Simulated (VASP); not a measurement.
# Find the fault: ZnSe, NMR shieldings and orbital susceptibility

ZnSe, F-43m (no. 216), 2 atoms in the cell. PBE, GIPAW shieldings; PAW potentials Se_GW, Zn_GW (PBE set).

The run ends normally, but its results are wrong: isotropic shielding off by up to 396.8 ppm.

The input:

INCAR:
```
  GGA = PE
  PREC = Accurate
  ENCUT = 350
  EDIFF = 1E-8
  LREAL = False
  LASPH = True
  ALGO = Normal
  NELM = 120
  LWAVE = False
  LCHARG = False
  LCHIMAG = True
  LNMR_SYM_RED = True
  NLSPLINE = True
  ISMEAR = 0
  SIGMA = 0.01
  KPAR = 2
  DQ = 0.1
```

KPOINTS:
```
Automatic mesh
0
Gamma
  9 9 9
  0 0 0
```

POSCAR:
```
ZnSe
1.0
    0.0000000000      2.8338000000      2.8338000000
    2.8338000000      0.0000000000      2.8338000000
    2.8338000000      2.8338000000      0.0000000000
Se Zn
1 1
Direct
    0.7500000000      0.7500000000      0.7500000000
    0.0000000000      0.0000000000      0.0000000000
```

Commands:
```
cat potpaw_PBE.64/Se_GW/POTCAR potpaw_PBE.64/Zn_GW/POTCAR > POTCAR
mpirun -np 2 vasp_std > vasp.out
```

## Answer

Cause: step DQ far too long. The response is a derivative by a small step DQ in k.

Changes that mend it:
```
- DQ = 0.1
```

The working inputs serve as the yardstick here. Their own meshes and cutoffs needn't be converged.

Run times: 3 timed runs behind this (inputs of 2 atoms) took 2.4 min to 2 h of wall time each, on 2 MPI ranks of AMD EPYC 9R14 (Zen 4). Among them: PBE relaxation, 2 h. The hosts were shared with other jobs.
